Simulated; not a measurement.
Runs of the program on BN. Symmetry: P6_3/mmc, No. 194, hexagonal system. The conventional cell has a = 2.498 Å, b = 2.498 Å, c = 6.636 Å, α = 90.00°, β = 90.00°, γ = 120.00°. N (site symmetry -6m2) is surrounded by 3 B at 1.44 Å. B (site symmetry -6m2) is surrounded by 3 N at 1.44 Å.

| task | level | potentials or basis | cutoff (eV) | basis error allowed | gap on the mesh (eV) | pressure (GPa) | V0 of scaled cells (Å³/atom) | B0 (GPa) |
| --- | --- | --- | --- | --- | --- | --- | --- | --- |
| equation of state | LDA | all-electron LAPW, scalar-relativistic | - | 0.002 eV/atom | - | - | (a) | 252 |
| equation of state | r2SCAN | all-electron LAPW, scalar-relativistic | - | 0.002 eV/atom | - | - | (c) | 249 |
| single point | PBEsol | all-electron LAPW, scalar-relativistic | 526 | 0.001 eV/atom | 4.18 | 2.1 | - | - |
| single point | PBE | all-electron LAPW, scalar-relativistic | 526 | 0.001 eV/atom | 4.29 | 5.0 | - | - |
| band structure | PBEsol | all-electron PAW datasets made for the crystal | 580 | - | 4.18 | 2.1 | - | - |
| band structure | r2SCAN | all-electron LAPW, scalar-relativistic | 480 | 0.002 eV/atom | 4.84 | 1.1 | - | - |
| equation of state | PBEsol | all-electron LAPW, scalar-relativistic | - | 0.002 eV/atom | - | - | 9.04 | 242 |
| band structure | PBEsol | all-electron LAPW, scalar-relativistic | 480 | 0.002 eV/atom | 4.18 | 2.1 | - | - |
| band structure | PBEsol | all-electron LAPW, non-relativistic | 480 | 0.002 eV/atom | 4.19 | 2.3 | - | - |
| band structure | PBE | all-electron LAPW, scalar-relativistic | 480 | 0.002 eV/atom | 4.29 | 5.0 | - | - |
| equation of state | PBE | all-electron LAPW, scalar-relativistic | - | 0.001 eV/atom | - | - | (b) | 236 |
| equation of state | PBEsol | all-electron LAPW, scalar-relativistic | - | 0.001 eV/atom | - | - | 9.04 | 242 |

Alike in all rows: no spin polarisation; cell as given; k mesh 12 × 12 × 4; smearing fermi-dirac 0.05 eV.

Question: Fill in the values left out.

Answer: (a) 8.87; (b) 9.15; (c) 9.01.

Caveats: this functional lacks dispersion, which binds the layers, so the pressure and a relaxed spacing across them are unreliable (some runs); the cell was scaled at fixed shape and fractional positions, which overstates the stiffness of a crystal with free parameters, most of all of layers and chains (some runs).

A k mesh can miss the band edges.

Not every run made on this cell is shown here.

Cost: 12 timed runs behind this (inputs of 4 atoms) needed 6.1 s to 1.9 min of wall time each (median 16 s), on 2 threads of various Arm Neoverse and Intel Xeon processors. For example: PBEsol single point, 6.1 s; PBE band structure, 13 s; r2SCAN band structure, 14 s; PBEsol equation of state (2 runs), 36 to 59 s each; LDA equation of state, 63 s; PBE equation of state, 1.9 min. The times give a sense of scale, and aren't a controlled comparison. The hosts were shared, so the times are rough. The program was a development build.
